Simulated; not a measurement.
# Se under changes of volume

One of the cells (27.261 Å³/atom); the others are scaled copies at fixed shape and fractional positions:

```xyz
3
Lattice="4.3662 0.0000 0.0000 -2.1831 3.7812 0.0000 0.0000 0.0000 4.9536" Properties=species:S:1:pos:R:3 pbc="T T T"
Se    1.6910    2.9289    0.0000
Se   -0.4921    0.8523    3.3024
Se    0.9841    0.0000    1.6512
```

* Program: an electronic-structure code
* Functional: r2SCAN
* Potentials or basis: all-electron LAPW, scalar-relativistic
* Cutoff: 299 eV (chosen from the basis error)
* Basis error allowed: 0.002 eV/atom
* k mesh: 7 × 7 × 6
* Occupations: fermi-dirac, width 0.05 eV
* Spin: no spin polarisation

| volume (Å³/atom) | energy over the lowest point (meV/atom) | pressure (GPa) | gap on the mesh (eV) | largest force (eV/Å) |
| --- | --- | --- | --- | --- |
| 25.625 | ? | ? | ? | ? |
| 26.170 | 20.92 | 4.1 | 1.43 | 0.489 |
| 26.716 | 9.47 | 2.7 | 1.45 | 0.266 |
| 27.261 | 2.64 | 1.4 | 1.47 | 0.057 |
| 27.806 | 0.00 | 0.2 | 1.44 | 0.137 |
| 28.351 | 1.10 | -0.8 | 1.42 | 0.317 |
| 28.896 | 5.60 | -1.8 | 1.39 | 0.485 |

Question: What does the run at 25.625 Å³/atom give?

Answer: Energy over the lowest point 37.54 meV/atom; pressure 5.7 GPa; gap on the mesh 1.41 eV; largest force 0.730 eV/Å.

Worked out: A Birch-Murnaghan fit of order 3 (a polynomial in V^(-2/3)) to the other rows has its minimum at 27.91 Å³/atom with B0 = V·E''(V) = 55 GPa and B' = 4.2 at fixed shape and positions, which overstates the stiffness. It gives 37.48 meV/atom at 25.625 Å³/atom, against the run's 37.54, and -dE/dV = 5.7 GPa, against 5.7. A parabola through the other rows of the gap, of slope 2.23 eV per unit of ln V there, extrapolates to 1.39 eV, against the run's 1.41.

Energies are extrapolated to zero smearing.

Caveats: an odd mesh through Γ misses points on the zone boundary, where band edges often lie. Spin-orbit coupling on Se is left out.

Time and hardware: 7 timed runs behind this (r2SCAN single point; inputs of 3 atoms) took 31 to 35 s of wall time each (median 32 s), on 2 threads of Arm Neoverse V2. Launch command: `dft run input.yaml --threads 2 --pin off --max-ram 8192MiB --backend cpu --events-out ev --progress --plain --runs-dir out`. The hosts were shared with other jobs. The program was a development build.
